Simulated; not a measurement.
**RbAlH4 — Rb-87 NMR of the central transition**

Cell: a computed structure from the Materials Project (it need not be an observed phase), taken as it stands.

Space group Pnma (No. 62); a = 9.3424, b = 5.8107, c = 7.5619 Å.

| site | Wyckoff | site symmetry | x | y | z |
| --- | --- | --- | --- | --- | --- |
| Rb | 4c | .m. | 0.1813 | 0.2500 | 0.6597 |
| Al | 4c | .m. | 0.0618 | 0.2500 | 0.1864 |
| H9 | 8d | 1 | 0.0801 | 0.0240 | 0.3117 |
| H17 | 4c | .m. | 0.1888 | 0.2500 | 0.0400 |
| H21 | 4c | .m. | 0.4026 | 0.2500 | 0.3993 |

One atom of each set is listed.

Computed with an electronic-structure code: DFT, r2SCAN, plane waves and PAW, scalar-relativistic, 500 eV cutoff, Γ-centred 3×5×4 k-points, Fermi–Dirac smearing 0.02 eV.

Rb-87 has I = 3/2 and Q = 133.5 mb (Pyykkö 2018); at 35.2 T its Larmor frequency is ν₀ = 492.1 MHz. Only the quadrupole interaction is simulated: positions count from each site's isotropic chemical shift, and J coupling is left out, as are shift anisotropy and dipolar coupling, which fast spinning averages.

Simulated pattern of one Rb site (fast magic-angle spinning, Gaussian broadening 0.08 kHz):

| offset (kHz) | height |
| --- | --- |
| -2.778 | 0 |
| -2.704 | 0 |
| -2.629 | 4 |
| -2.555 | 8 |
| -2.480 | 8 |
| -2.406 | 8 |
| -2.331 | 9 |
| -2.257 | 15 |
| -2.182 | 22 |
| -2.107 | 23 |
| -2.033 | 24 |
| -1.958 | 26 |
| -1.884 | 27 |
| -1.809 | 28 |
| -1.735 | 30 |
| -1.660 | 33 |
| -1.586 | 36 |
| -1.511 | 44 |
| -1.437 | 85 |
| -1.362 | 100 |
| -1.288 | 78 |
| -1.213 | 72 |
| -1.139 | 72 |
| -1.064 | 77 |
| -0.989 | 90 |
| -0.915 | 80 |
| -0.840 | 64 |
| -0.766 | 57 |
| -0.691 | 51 |
| -0.617 | 47 |
| -0.542 | 44 |
| -0.468 | 42 |
| -0.393 | 39 |
| -0.319 | 37 |
| -0.244 | 36 |
| -0.170 | 34 |
| -0.095 | 30 |
| -0.021 | 10 |
| 0.054 | 0 |
| 0.129 | 0 |

Question: Which |C_Q| and η does the pattern imply?

Answer: The pattern spans 2.59 kHz before broadening and its centre of gravity is at -1.12 kHz, which fixes P_Q; the places of the horns and steps fix η. That gives P_Q = 4.70 MHz, |C_Q| = 4.39 MHz and η = 0.66. The sign of C_Q can't be read from the pattern.

Without spin–orbit coupling (the program notes it for Rb) the gradients can shift by some per cent, and by up to a factor of two, as the program warns.

Hardware: 1 thread of Arm Neoverse V1 (aarch64; 8 cores open to the job, memory cap 2.5 GiB, no GPU), a shared host with a load of 1.9 a core. Wall time 91 s, CPU time 91 s, peak memory 1.5 GiB.
